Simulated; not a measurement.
Density of states of ZnIn$_{2}$O$_{4}$ (Fd-3m, a = 8.922 Å, b = 8.922 Å, c = 8.922 Å, α = 90.00°, β = 90.00°, γ = 90.00°), in states per eV and primitive cell, averaged over bins of 0.5 eV. Method: DFT PBEsol, scalar-relativistic, plane waves, PAW.

Cutoff 420 eV; k points 6×6×6 on the computed 14-atom cell (Γ-centred); Gaussian smearing, width 0.02 eV; no spin polarisation.

The cell is relaxed at this level. The states (both spins) are summed by tetrahedra on a 9×9×9 mesh at the self-consistent density. Energies are bin centres; the table starts no lower than −8 eV and ends at 6 eV, or lower where the solved bands end.

The gap is 1.27 eV at this level, with the zero inside it.

```tsv
E − E_F (eV)	total	O 2p	Zn 3d	In 5s	In 5p
-6.00	8.00	3.81	2.07	0.83	0.47
-5.50	11.50	5.26	3.79	1.70	0.32
-5.00	23.59	4.65	17.74	0.31	0.48
-4.50	12.84	4.17	6.90	0.67	0.27
-4.00	7.11	3.86	1.74	0.33	0.55
-3.50	8.38	4.64	2.12	0.17	0.97
-3.00	11.71	8.03	1.79	0.34	0.92
-2.50	9.33	7.51	0.67	0.10	0.71
-2.00	9.96	8.32	0.73	0.05	0.42
-1.50	15.35	13.12	1.12	0.02	0.46
-1.00	13.96	12.38	0.81	0.01	0.16
-0.50	4.27	3.89	0.20	0.00	0.01
0.00	0.00	0.00	0.00	0.00	0.00
0.50	0.00	0.00	0.00	0.00	0.00
1.00	0.07	0.01	0.00	0.02	0.00
1.50	0.19	0.04	0.00	0.05	0.01
2.00	0.33	0.09	0.00	0.08	0.03
2.50	0.52	0.15	0.00	0.12	0.06
3.00	0.82	0.25	0.00	0.19	0.11
3.50	1.11	0.36	0.00	0.27	0.17
4.00	1.60	0.50	0.00	0.34	0.30
4.50	3.24	0.92	0.00	0.62	0.71
5.00	2.71	0.73	0.00	0.80	0.37
5.50	5.88	1.57	0.01	1.90	0.88
```

The columns after the total are the main Löwdin projections on the occupied valence shells of the potentials; 3 others are left out. The rest of the total lies in those, in shells that are empty in the free atom, which aren't projected, and between the atoms.

Whether ZnIn2O4 exists in this form wasn't checked.

Cost: 1 run of about 0.96 core-minutes, on Oxide Virtual Turin-like Processor (Zen 5) (shared hosts).